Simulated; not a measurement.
## Defect calculation, host ZnS

These are results of DFT PBE, scalar-relativistic, plane waves, PAW, not measurements. (420 eV cutoff, 2×2×2 k-mesh, Gaussian smearing of 0.01 eV, collinear spin)

Host crystal, relaxed:

```
Zn S
1.0
     1.92310    1.11030    9.44929
    -1.92310    1.11030    9.44929
     0.00000   -2.22061    9.44929
Zn S
3 3
Direct
  0.99997 0.99997 0.99997
  0.22225 0.22225 0.22225
  0.44453 0.44453 0.44453
  0.08330 0.08330 0.08330
  0.52785 0.52785 0.52785
  0.30543 0.30543 0.30543
```

Supercell of 42 atoms, rows in host cell vectors: 3 -2 -1; 1 -3 2; 1 -2 0. Atoms relax at the host's cell, keeping the symmetry that the supercell leaves at the site. The cell is small, so energies carry finite-size errors of tenths of an eV. The host's Kohn–Sham gap is 2.06 eV. Atoms are taken from and returned to the elements' standard states. Charged cells are corrected for image charges with the computed static dielectric tensor (mean 9.3) and aligned with the host's potential at far atoms (alignment terms reach 0.12 eV). No band-filling term is added, and the Fermi level counts from the host's valence band top.

The defect is a foreign atom on a Zn site at (0.000, 0.000, 0.000) of the host cell.

| charge | E_f at the valence band top (eV) | over the neutral state (eV) | moment (μB) | largest move (Å) | atoms near the site |
| --- | --- | --- | --- | --- | --- |
| +1 | -0.19 | -1.52 | 2.00 | 0.05 | 3 S at 2.32 Å, 1 S at 2.33 Å |
| 0 | 1.33 | 0.00 | 3.00 | 0.19 | 4 S at 2.39 Å |
| -1 | 3.88 | 2.55 | 3.75 | 0.16 | 1 S at 2.39 Å, 3 S at 2.41 Å |

Among the charges computed the stable one is +1 at the valence band top, changing to 0 at 1.52 eV. In charge -1 the extra carrier would gain by moving to a band edge of the host, so it isn't bound in the gap. In charge -1 the cell has partly filled bands: a level of the defect may be part filled, the carrier may sit in the host's bands, or levels may cross between the k points, so transitions that involve it are doubtful. Other sites of the defect weren't tried. Fractional moments come from partly filled bands of the small cell.

(1) Which element is it? Judge by the nearest distance in charge 0 and covalent radii.
A. H
B. F
C. Rb
D. Ca
E. V

## Answers

(1) E. The nearest neighbour is S at 2.39 Å, and the summed covalent radii with S are 2.81 Å for Ca, 1.62 Å for F, 1.36 Å for H, 3.25 Å for Rb, 2.58 Å for V, so V fits best. Bonds can miss such sums by a tenth of an ångström or more.

Run times: 7 of the runs behind this needed 4.7 s to 5.7 min of wall time each (median 25 s), on 1 to 10 threads of various Arm Neoverse and Intel Xeon processors (where recorded). Of these: PBE single point, 11 s on 4 threads; PBE relaxation (3 runs), 3.8 to 5.7 min each on 4 threads. Launch command of the longest: `dft run input.yaml --threads 4 --pin off --max-ram 6144MiB --backend cpu --events-out ev --progress --plain --runs-dir out`. This isn't a like-for-like benchmark. Some machines were shared, so the times are rough. The program was a development build.
